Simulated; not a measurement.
Runs of the program on Ti3Nb. The structure is cubic, space group Pm-3m (No. 221). Conventional cell: a = 4.133 Å, b = 4.133 Å, c = 4.133 Å, α = 90.00°, β = 90.00°, γ = 90.00°. Around Nb (site symmetry m-3m) lie 12 Ti at 2.92 Å. Ti (site symmetry 4/mmm) is surrounded by 4 Nb at 2.92 Å and 8 Ti at 2.92 Å. The cell comes from a database or a generator and needn't be the stable form of this composition.

```csv
task,level,cutoff (eV),basis error allowed,pressure (GPa)
band structure,r2SCAN,200,0.002 eV/atom,(a)
band structure,LDA,200,0.002 eV/atom,-9.2
single point,PBEsol,216,0.001 eV/atom,-5.0
band structure,PBEsol,200,0.002 eV/atom,-5.0
```

Alike in all rows: potentials or basis all-electron LAPW, scalar-relativistic; no spin polarisation; cell as given; k mesh 7 × 7 × 7; smearing fermi-dirac 0.05 eV.

Question: Estimate the missing entries.

Answer: (a) -0.6.

Not every run made on this cell is shown here.

Timing: 4 timed runs behind this (inputs of 4 atoms) took 7.2 to 16 s of wall time each, on 2 threads of Arm Neoverse V2 or Intel Xeon Platinum 8488C (Sapphire Rapids). The hosts were shared, so the times are rough. The program was a development build.
